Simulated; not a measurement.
## RhCl$_{3}$: input and output of an SCF run

RhCl$_{3}$ is taken as an experimental structure (space group C2/m), 8 atoms in the cell. Sizeable forces remain on the atoms, so the positions aren't those of the computed minimum. Source: COD entry 1534198; it may be a high-temperature, high-pressure or metastable form.

Computed with DFT, PBEsol, PAW, plane waves, scalar-relativistic.

The input:

```yaml
crystal:
  lattice:
    - [2.975, -5.15, 0.0]
    - [2.975, 5.15, 0.0]
    - [-1.98307, 0.0, 5.69459]
  atoms:
    - { symbol: Cl, position: [0.226, 0.226, 0.219] }
    - { symbol: Cl, position: [0.774, 0.774, 0.781] }
    - { symbol: Cl, position: [0.075, 0.425, 0.781] }
    - { symbol: Cl, position: [0.575, 0.925, 0.219] }
    - { symbol: Cl, position: [0.925, 0.575, 0.219] }
    - { symbol: Cl, position: [0.425, 0.075, 0.781] }
    - { symbol: Rh, position: [0.833, 0.167, 0.0], spin: 1.5 }
    - { symbol: Rh, position: [0.167, 0.833, 0.0], spin: 1.5 }
magnetization:
  spin_polarized: true
hamiltonian:
  xc: pbesol
  pseudopotentials: { kind: paw }
basis:
  ecutwfc: 420
kpoints:
  mp_grid: { grid: [4, 4, 4] }
scf:
  occupations: { method: fermi_dirac, width: 0.1 }
  lower_state_search: "off"
output:
  forces: true
  stress: true
```

Output (shortened):

```
Pseudopotentials: kind: paw
Pseudopotential: Cl, paw, valence charge 7, recommended cutoff 420 eV (normal), Cl.paw
Pseudopotential: Rh, paw, valence charge 17, recommended cutoff 420 eV (normal), Rh.paw
Functional definition: PBEsol
Crystal: 8 atoms, lattice volume = 174.496 Å³
Basis set: ecut = 420 eV, 3375 PW (Γ), exchange–correlation on 80×80×90 points (8 copies of the dense FFT grid, shifted against one another)
Bands: 48, of which v1, the nominal top of the filled ones, is band 38 counted from 1 (37 counted from 0)
Symmetry: 4 space group operations
Space group: C2/m (ITA 12), of the structure as read, at distance tolerance 5.6e-5 Å
Magnetic group: BNS 12.58 (UNI 65), of the structure as read, at distance tolerance 5.6e-5 Å
k-points: 24 of 64
Non-local potential: Cl, projectors of the file, l = 0: 2, l = 1: 2, l = 2: 2
Non-local potential: Rh, projectors of the file, l = 0: 3, l = 1: 2, l = 2: 2, l = 3: 1
PAW frozen core: Cl, regenerated for the run's functional, and the local potential with it (the file was generated under x = pbe(κ = 0.804, μ = 0.2195149727645171), c = pbe(β = 0.06672455060314922))
PAW frozen core: Rh, regenerated for the run's functional, and the local potential with it (the file was generated under x = pbe(κ = 0.804, μ = 0.2195149727645171), c = pbe(β = 0.06672455060314922))
Initial density: superposition of atomic densities (chi_scale 0.1, normalization cell, long waves kept (reshape's long-wave potential 0.05 eV rms))
Starting moments: Σ|m| = 3 μB on 2 of 8 sites
Initial wavefunctions: pseudopotential atomic-orbital guess
Functional: x = pbesol(κ = 0.804, μ = 0.12345679012345678), c = pbesol(β = 0.046)
SCF iter   1: F=—  HF=-19047.588654 eV  |F-HF|=—  |Δ(HF+E_count)|=         —  Δρ=5.27e-2 (↑5.27e-2 ↓5.20e-2)  dr2=2.64e0  dr2_m=2.35e0  M=0.002 μB ∫|m|=0.667 μB  β_m=0.30  ethr=3.10e-3  ⟨swp⟩=7.3  Hψ=9568  notcnv=0  defer=25
preconditioner: auto → Resta (q_TF=auto, 2.375 Å⁻¹)  ε∞=4.8  [insulator: Δε(μ)=1.122 eV  Ē_g=11.162 eV  σ=0.100 eV  W_gap=0.99  n_scr=38 (ndim 8)  ℏωp=21.8 eV  f_vac=0.076  D(μ)=0.02/eV (n_scr^D=0)  ε∞_Penn≈4.8]
spin=Collinear: Resta preconditioning applied to the charge; magnetization (m = ρ↑ − ρ↓) channel mixes plain (no charge-response kernel on spin).
SCF iter   2: F=—  HF=-19047.525039 eV  |F-HF|=—  |Δ(HF+E_count)|=   6.36e-2  Δρ=3.91e-2 (↑3.91e-2 ↓3.70e-2)  dr2=1.29e0  dr2_m=1.26e0  M=0.001 μB ∫|m|=0.517 μB  β_m=0.30  ethr=3.10e-3  ⟨swp⟩=1.0  Hψ=2690  notcnv=0  defer=42
SCF iter   3: F=—  HF=-19047.350265 eV  |F-HF|=—  |Δ(HF+E_count)|=   1.75e-1  Δρ=2.10e-2 (↑2.10e-2 ↓2.01e-2)  dr2=4.57e-2  dr2_m=6.59e-1  M=0.001 μB ∫|m|=0.397 μB  β_m=0.30  ethr=1.70e-3  ⟨swp⟩=2.9  Hψ=3952  notcnv=0  defer=64
SCF iter   4: F=—  HF=-19047.428185 eV  |F-HF|=—  |Δ(HF+E_count)|=   7.79e-2  Δρ=1.54e-2 (↑1.46e-2 ↓1.54e-2)  dr2=1.36e-2  dr2_m=3.56e-1  M=0.001 μB ∫|m|=0.307 μB  β_m=0.30  ethr=6.01e-5  ⟨swp⟩=1.8  Hψ=3139  notcnv=0  defer=67
SCF iter   5: F=—  HF=-19047.473306 eV  |F-HF|=—  |Δ(HF+E_count)|=   4.51e-2  Δρ=1.10e-2 (↑1.10e-2 ↓1.10e-2)  dr2=3.48e-3  dr2_m=1.94e-1  M=0.001 μB ∫|m|=0.236 μB  β_m=0.30  ethr=1.79e-5  ⟨swp⟩=1.9  Hψ=3093  notcnv=0  defer=67
SCF iter   6: F=—  HF=-19047.499053 eV  |F-HF|=—  |Δ(HF+E_count)|=   2.57e-2  Δρ=8.20e-3 (↑8.20e-3 ↓8.13e-3)  dr2=1.08e-3  dr2_m=1.06e-1  M=0.000 μB ∫|m|=0.182 μB  β_m=0.30  ethr=4.58e-6  ⟨swp⟩=2.0  Hψ=3311  notcnv=0  defer=67
SCF iter   7: F=—  HF=-19047.513389 eV  |F-HF|=—  |Δ(HF+E_count)|=   1.43e-2  Δρ=6.09e-3 (↑6.09e-3 ↓6.00e-3)  dr2=6.41e-5  dr2_m=5.84e-2  M=0.000 μB ∫|m|=0.140 μB  β_m=0.30  ethr=1.42e-6  ⟨swp⟩=2.0  Hψ=3454  notcnv=0  defer=67
Mixer restart at iter 7: flushing history
spin-set hold released at iteration 7 (site moments contracting): the magnetisation degrees of freedom join the quasi-Newton model from the next iteration; the mixer history was flushed
SCF iter   8: F=—  HF=-19047.520972 eV  |F-HF|=—  |Δ(HF+E_count)|=   7.58e-3  Δρ=4.50e-3 (↑4.50e-3 ↓4.49e-3)  dr2=2.80e-5  dr2_m=3.23e-2  M=0.000 μB ∫|m|=0.108 μB  β_m=0.65  ethr=8.43e-8  ⟨swp⟩=2.5  Hψ=4072  notcnv=0  defer=67
SCF iter   9: F=—  HF=-19047.530718 eV  |F-HF|=—  |Δ(HF+E_count)|=   9.75e-3  Δρ=2.65e-4 (↑2.65e-4 ↓1.80e-4)  dr2=6.50e-5  dr2_m=7.18e-5  M=0.000 μB ∫|m|=0.009 μB  β_m=0.77  ethr=3.68e-8  ⟨swp⟩=3.0  Hψ=5303  notcnv=0  defer=67
SCF iter  10: F=—  HF=-19047.530759 eV  |F-HF|=—  |Δ(HF+E_count)|=   4.05e-5  Δρ=1.60e-4 (↑7.78e-5 ↓1.60e-4)  dr2=9.52e-5  dr2_m=1.01e-5  M=0.000 μB ∫|m|=0.004 μB  β_m=0.71  ethr=3.68e-8  ⟨swp⟩=2.1  Hψ=4090  notcnv=0  defer=67
SCF iter  11: F=—  HF=-19047.530750 eV  |F-HF|=—  |Δ(HF+E_count)|=   8.93e-6  Δρ=6.60e-5 (↑6.60e-5 ↓4.11e-5)  dr2=6.27e-6  dr2_m=3.82e-6  M=0.000 μB ∫|m|=0.002 μB  β_m=0.80  ethr=3.68e-8  ⟨swp⟩=2.0  Hψ=3979  notcnv=0  defer=67
SCF iter  12: F=—  HF=-19047.530753 eV  |F-HF|=—  |Δ(HF+E_count)|=   3.07e-6  Δρ=1.22e-5 (↑1.22e-5 ↓7.99e-6)  dr2=2.47e-7  dr2_m=1.35e-7  M=0.000 μB ∫|m|=0.000 μB  β_m=0.90  ethr=8.25e-9  ⟨swp⟩=2.5  Hψ=3760  notcnv=0  defer=67
iter 13 did not close the SCF: its close was put off for a magnetic moment that had not settled (scf_convergence_deferred on its scf_iter line)
SCF iter  13: F=-19047.530753 eV  HF=-19047.530753 eV  |F-HF|=1.51e-8  |Δ(HF+E_count)|=   3.00e-7  Δρ=1.18e-6 (↑1.18e-6 ↓1.18e-6)  dr2=1.24e-8  dr2_m=8.13e-10  M=0.000 μB ∫|m|=0.000 μB  β_m=0.95  ethr=1.32e-10  ⟨swp⟩=4.0  Hψ=7294  notcnv=0
SCF iter  14: F=-19047.530753 eV  HF=-19047.530753 eV  |F-HF|=4.55e-10  |Δ(HF+E_count)|=   1.90e-8  Δρ=3.42e-7 (↑2.61e-7 ↓3.42e-7)  dr2=7.28e-10  dr2_m=4.18e-11  M=0.000 μB ∫|m|=0.000 μB  ethr=1.63e-11  ⟨swp⟩=1.5  Hψ=6265  notcnv=0
WARN: the starting moments were not kept: the SCF closed with an absolute magnetisation of 7.7e-6 μB, where they sum to 3 μB in size (2 sites). That is at most 0.1 of that sum. Measured as dr2_m measures the in/out step, that magnetisation stands 3.0e-12 eV from none, at or under the dr2_threshold of 1.0e-7 eV: it is no larger than a step whose dr2_m would equal this threshold. The system may hold no moment; this SCF shows only that its start led to no more than that. [...]
SCF 1 converged in 14 iterations: F = -19047.530753 eV  dr2 = 7.28e-10
  greatest PAW one-centre occupation: 1.000 electrons in one spin orbital (limit 2), on the Rh atom at site 7 (counted from 0), in its partial waves of l = 0
SCF converged after 14 iterations
Magnetization: 0.0000 μB (38.0000 up, 38.0000 down)
Absolute magnetization: 0.0000 μB (∫|ρ↑−ρ↓|, with the PAW one-centre terms)
Spin contamination: 0.0000 ħ² per cell (⟨S²⟩ above its minimum at these occupations)
Per-site moments (μB) at R_I (Å): [(4.7728e-7, 0.9534), (4.7728e-7, 0.9534), (4.4878e-7, 0.9456), (4.4878e-7, 0.9456), (4.4878e-7, 0.9456), (4.4878e-7, 0.9456), (-1.4762e-7, 0.9456), (-1.4762e-7, 0.9456)]
Free energy (F): -19047.530753 eV
Harris-Foulkes:  -19047.530753 eV  (|F-HF|=4.55e-10)
Internal energy: -19047.530176 eV  (E = F + TS)
E sigma→0 (E₀):  -19047.530465 eV
Entropy (-TS):   -0.000577 eV (-0.072 meV/atom)
Fermi energy:    6.364105 eV
--- Per-component energies (eV) ---
  E_band       = -772.214303
  E_kinetic    = 2114.760227
  E_local      = -8706.758132  (includes V_loc(G=0)·N_el)
  E_nonlocal   = 888.528194
  E_hartree    = 3370.441743
  E_xc         = -1074.898724
  E_vxc        = -1281.397192  (∫ρ·V_xc dr)
  E_paw        = -10899.182085  (= ΣΔE_a)
  E_vpaw       = -528.232059  (= ΣTr[D̂ρ^β])
  E_aug_tail   = 0.002123  (compensation charges beyond the density's cutoff)
  E_ewald      = -4741.446514
  E_core_change = 1.022992  (= ΣΔE_core)
  E_smearing   = -0.000577  (= −TS)
  E_closure    = -0.000000  (closes the sum)
  Σ components = -19047.530753   (vs F -19047.530753, Δ=0.00e0)
--- Forces (eV/Å), atoms counted from 1 ---
  atom   1  Cl     0.07979846    -0.00000000     0.34892770
  atom   2  Cl    -0.07979846     0.00000000    -0.34892770
  atom   3  Cl     0.19791617    -0.12611913    -0.46347244
  atom   4  Cl    -0.19791617    -0.12611913     0.46347244
  atom   5  Cl    -0.19791617     0.12611913     0.46347244
  atom   6  Cl     0.19791617     0.12611913    -0.46347244
  atom   7  Rh     0.00000000    -0.09006899     0.00000000
  atom   8  Rh     0.00000000     0.09006899    -0.00000000
  max |Σ_I F_I| component: 1.11e-16 eV/Å
--- Stress (GPa, compression-positive) ---
        2.749370       0.000000      -0.623244
        0.000000       1.970216      -0.000000
       -0.623244      -0.000000       3.328380
  P = ⅓ Tr σ = 2.6827 GPa (26.827 kbar)
```

Gaps of semilocal functionals run low against measured ones. The program warns that the starting moments weren't kept.

The run took 14 s on 2 threads of Arm Neoverse V2, with other jobs on the host, peak memory 0.59 GiB.
